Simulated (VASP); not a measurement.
## InCu2: single point with LDA

Crystal: InCu2.

```xyz
6
Lattice="4.2943 0.0000 0.0000 -2.1471 3.7190 0.0000 0.0000 0.0000 5.2328" Properties=species:S:1:pos:R:3 pbc="T T T"
In    2.1472    1.2397    1.3082
In    0.0000    2.4793    3.9246
Cu    0.0000    0.0000    2.6164
Cu    0.0000    0.0000    0.0000
Cu    2.1472    1.2397    3.9246
Cu    0.0000    2.4793    1.3082
```

```json
{
  "Program": "VASP 6.6.1",
  "Task": "single point",
  "Functional": "LDA",
  "Potentials or basis": "VASP PAW LDA potentials, release 54 (In_d, Cu)",
  "Cutoff": "520 eV",
  "k mesh": "7 × 7 × 5",
  "Occupations": "gaussian, width 0.1 eV",
  "Spin": "no spin polarisation"
}
```

```json
{
 "Pressure": "2.4 GPa",
 "Band gap on the k mesh": "none (metal or under the smearing width)"
}
```

Stress tensor (GPa, compression positive):
```
3.08 0.00 0.00
0.00 3.08 0.00
0.00 0.00 1.00
```

Levels at points of the mesh, in eV from the Fermi level:
| k point | band 31 | band 32 | band 33 | band 34 | band 35 | band 36 | band 37 | band 38 | band 39 | band 40 |
| --- | --- | --- | --- | --- | --- | --- | --- | --- | --- | --- |
| (0.00, 0.00, 0.00) | -2.80 | -2.52 | -1.84 | 1.69 | 1.69 | 1.97 | 1.97 | 2.30 | 3.04 | 4.50 |

It took 3.7 min on 1 thread of AMD EPYC 7571, on a shared host, peak memory 0.17 GiB.
